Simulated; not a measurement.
Input file:

```yaml
crystal:
  lattice:
    - [-2.0593083063, 2.1043321181, 4.6747465104]
    - [1.9561571679, -2.0618528483, 4.6106483228]
    - [2.0659745179, 2.0685190598, -4.6560495621]
  atoms:
    - { symbol: Zr, position: [-0.0089727238, 0.0003617835, -0.0140093665] }
    - { symbol: Al, position: [0.5001322282, 0.4854561112, -0.0056255491] }
    - { symbol: Al, position: [0.7484931117, 0.2701485603, 0.512904031] }
    - { symbol: Al, position: [0.260349919, 0.744033545, 0.5067334197] }
basis:
  ecutwfc: 420
kpoints:
  mp_grid: { grid: [10, 10, 12] }
hamiltonian:
  xc: pbe
scf:
  occupations: { method: gaussian, width: 0.1 }
output:
  forces: true
  stress: true
  eigenvalues: true
```

It can be run as
```bash
dft run input.yaml --threads 1 --pin off --backend cpu --events-out ev --progress --plain --runs-dir out  # memory cap (--max-ram) not shown
```

Computed with DFT PBE, scalar-relativistic, plane waves, PAW.

Abridged output (iterations and final results):

```
SCF iter   1: F=—  HF=-5797.930113 eV  |F-HF|=—  |Δ(HF+E_count)|=         —  Δρ=2.97e-3  dr2=1.22e-2  ethr=1.77e-3  ⟨swp⟩=5.7  Hψ=53864  notcnv=0
SCF iter   2: F=—  HF=-5797.927999 eV  |F-HF|=—  |Δ(HF+E_count)|=   2.11e-3  Δρ=1.55e-3  dr2=2.41e-3  ethr=5.79e-5  ⟨swp⟩=1.0  Hψ=13893  notcnv=0
SCF iter   3: F=—  HF=-5797.927652 eV  |F-HF|=—  |Δ(HF+E_count)|=   3.48e-4  Δρ=4.61e-4  dr2=1.97e-4  ethr=1.15e-5  ⟨swp⟩=2.2  Hψ=11105  notcnv=0
SCF iter   4: F=—  HF=-5797.927618 eV  |F-HF|=—  |Δ(HF+E_count)|=   3.40e-5  Δρ=4.95e-5  dr2=1.67e-6  ethr=9.37e-7  ⟨swp⟩=2.5  Hψ=14518  notcnv=0
SCF iter   5: F=—  HF=-5797.927622 eV  |F-HF|=—  |Δ(HF+E_count)|=   4.01e-6  Δρ=8.72e-6  dr2=5.06e-8  ethr=7.94e-9  ⟨swp⟩=2.2  Hψ=14553  notcnv=0
SCF iter   6: F=-5797.927622 eV  HF=-5797.927622 eV  |F-HF|=2.42e-9  |Δ(HF+E_count)|=   4.37e-9  Δρ=2.38e-6  dr2=5.51e-9  ethr=2.41e-10  ⟨swp⟩=2.7  Hψ=30024  notcnv=0
SCF 1 converged in 6 iterations: F = -5797.927622 eV  dr2 = 5.51e-9
SCF converged after 6 iterations
Free energy (F): -5797.927622 eV
Harris-Foulkes:  -5797.927622 eV  (|F-HF|=2.42e-9)
Internal energy: -5797.920246 eV  (E = F + TS)
E sigma→0 (E₀):  -5797.923934 eV
Entropy (-TS):   -0.007375 eV (-1.844 meV/atom)
Fermi energy:    8.584484 eV
--- Per-component energies (eV) ---
  E_band       = -116.772314
  E_kinetic    = 395.794306
  E_local      = -918.776800  (includes V_loc(G=0)·N_el)
  E_nonlocal   = 110.579899
  E_hartree    = 330.928083
  E_xc         = -278.727410
  E_vxc        = -275.037109  (∫ρ·V_xc dr)
  E_paw        = -4355.877834  (= ΣΔE_a)
  E_vpaw       = -91.187022  (= ΣTr[D̂ρ^β])
  E_aug_tail   = 0.000019  (compensation charges beyond the density's cutoff)
  E_ewald      = -1081.840510
  E_smearing   = -0.007375  (= −TS)
--- Forces (eV/Å), atoms counted from 1 ---
  atom   1  Zr    -0.08768681     0.51971802    -0.05218238
  atom   2  Al     0.23231649    -0.39809377     0.04213060
  atom   3  Al    -0.30695958     0.12157474    -0.12653713
  atom   4  Al     0.16232937    -0.24319943     0.13658850
--- Stress (GPa, compression-positive) ---
       -6.533061      -0.552892       1.507859
       -0.552892      -9.898883      -0.640922
        1.507859      -0.640922      -6.822818
  P = ⅓ Tr σ = -7.7516 GPa (-77.516 kbar)
--- Band table (eV; the first three rows and the last of 604) ---
  k-point 0: bands = ["-39.9584", "-18.0409", "-18.0094", "-17.9722", "-0.3614", "5.4223", "6.4411", "7.1289", "7.2222", "7.6114", "9.5715", "9.7318", "10.1498", "10.6269", "11.2683"]
  k-point 1: bands = ["-39.9581", "-18.0436", "-18.0134", "-17.9718", "-0.2290", "5.5369", "6.2527", "6.8614", "7.0557", "7.6057", "8.8732", "10.2346", "10.4711", "10.9173", "11.1771"]
  k-point 2: bands = ["-39.9573", "-18.0508", "-18.0244", "-17.9704", "0.1610", "5.7860", "5.8966", "6.1365", "6.8907", "7.7114", "7.7911", "10.8516", "10.9319", "11.2215", "11.6464"]
  k-point 603: bands = ["-39.9583", "-18.0415", "-18.0099", "-17.9785", "1.1194", "1.7861", "6.4089", "7.6876", "8.2062", "8.4186", "9.4647", "9.5876", "9.9090", "12.0467", "12.8792"]
```

Self-consistency was reached.

Run time: the PBE single point behind this (4 atoms in its input) took 30 s on one thread (processor not recorded). The program was a development build.
